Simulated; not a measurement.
## Sn2Pt: the effect of functional

Crystal: Sn2Pt.

```
Pt Sn
1.0
     0.00000    3.21250    3.21250
     3.21250    0.00000    3.21250
     3.21250    3.21250    0.00000
Pt Sn
1 2
Direct
  0.00000 0.00000 0.00000
  0.75000 0.75000 0.75000
  0.25000 0.25000 0.25000
```

Alike in all runs:

```yaml
Program: an electronic-structure code
Task: equation of state
Potentials_or_basis: all-electron LAPW, scalar-relativistic
Basis_error_allowed: 0.002 eV/atom
k_mesh: 7 × 7 × 7
Occupations: fermi-dirac, width 0.05 eV
Spin: no spin polarisation
```

Task: One run gave: V0 of scaled cells 22.73 Å³/atom; B0 109 GPa. Which functional did it use?
A. r2SCAN
B. LDA
C. PBEsol

Result: A.

```csv
functional,V0 of scaled cells (Å³/atom),B0 (GPa)
LDA,21.93,117
PBEsol,22.43,110
r2SCAN,22.73,109
```

Not every run made on this cell is shown here.

Run times: 3 timed runs behind this (inputs of 3 atoms) took 44 to 63 s of wall time each, on 2 threads of AMD EPYC 7R43 (Zen 3). The hosts were shared with other jobs. The program was a development build.
